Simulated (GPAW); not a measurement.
Runs of GPAW 26.7.0 on SnS. Symmetry: Fm-3m, No. 225, cubic system. The conventional cell has a = 5.800 Å, b = 5.800 Å, c = 5.800 Å, α = 90.00°, β = 90.00°, γ = 90.00°. Around Sn (site symmetry m-3m) lie 6 S at 2.90 Å. Around S (site symmetry m-3m) lie 6 Sn at 2.90 Å. Measurements of this composition are mostly on another form, of space group No. 62.

```tsv
task	level	potentials or basis	spin	cell	k mesh	cutoff (eV)	smearing	maxiter	k mesh for the DOS	dos width	band path	band points	other keys	mesh quality	gap on the mesh (eV)	pressure (GPa)	largest force (eV/Å)
density of states	SCAN+D3(BJ)	GPAW PAW data sets (gpaw-data 1.2.1), pw	collinear, ferromagnetic start	volume scaled by 1.25	6 × 6 × 6	600	fermi-dirac 0.05 eV	100	9 × 9 × 9	0.05 eV	-	-	several, not listed	not flagged	0.38	-8.1	-
band structure	revPBE+D3	the program's PAW data sets (release 1.2.1) made for this functional, pw	SOC, no magnetisation	atoms moved at random, drawn with an rms of 0.15 Å	6 × 6 × 6	600	fermi-dirac 0.05 eV	150	-	-	GXWKGLUWLK,UX	60	-	not flagged	-	0.2	0.01
single point	BP86+D3(BJ)	PAW data sets generated in the run's folder for this functional, pw	off	atoms moved at random, drawn with an rms of 0.1 Å	6 × 6 × 6	600	fermi-dirac 0.05 eV	100	-	-	-	-	several, not listed	not flagged	0.54	-3.4	0.02
relaxation of cell and atoms	SCAN	GPAW PAW data sets (gpaw-data 1.2.1), newer versions, pw	off	relaxed to 20 GPa	6 × 6 × 6	600	fermi-dirac 0.05 eV	150	-	-	-	-	-	not flagged	1.11	19.9	-
single point	LDA	the program's PAW data sets (release 1.2.1) made for this functional, pw	off	as given	7 × 7 × 7	450	fermi-dirac 0.01 eV	150	-	-	-	-	-	not flagged	-	(a)	-
```

Q: Fill in the values left out.

A: (a) -4.6.

Caveats: spin-orbit coupling is left out, which moves the levels of the heavy elements (some runs); the PAW data sets were made with another functional, which shifts forces and pressure a little (some runs); spin-orbit coupling was added after a scalar SCF, so levels and gaps hold it while energy, forces, pressure and moments don't (some runs); this program's spin-orbit splittings come out too wide for heavy elements (some runs); the real-space grid changes only in steps as the cell moves (some runs); the cutoff is short for stress and forces, so pressures can be off by a GPa or more (some runs).

A k mesh can miss the band edges, and rows without SOC leave out spin-orbit coupling on Sn.

Runs at the PBE level aren't shown here.

Run times: 5 timed runs behind this (inputs of 2 atoms) needed 7.7 s to 3.7 min of wall time each (median 61 s), on one thread of Intel Xeon 6975P-C (Granite Rapids) or Intel Xeon Platinum 8488C (Sapphire Rapids). Among them: LDA single point, 7.7 s; revPBE+D3 band structure with spin-orbit coupling, 47 s; BP86+D3(BJ) single point, 61 s; SCAN cell relaxation, 3.7 min. Each time covers all that its run computed. The hosts were shared with other jobs, which can slow a run.
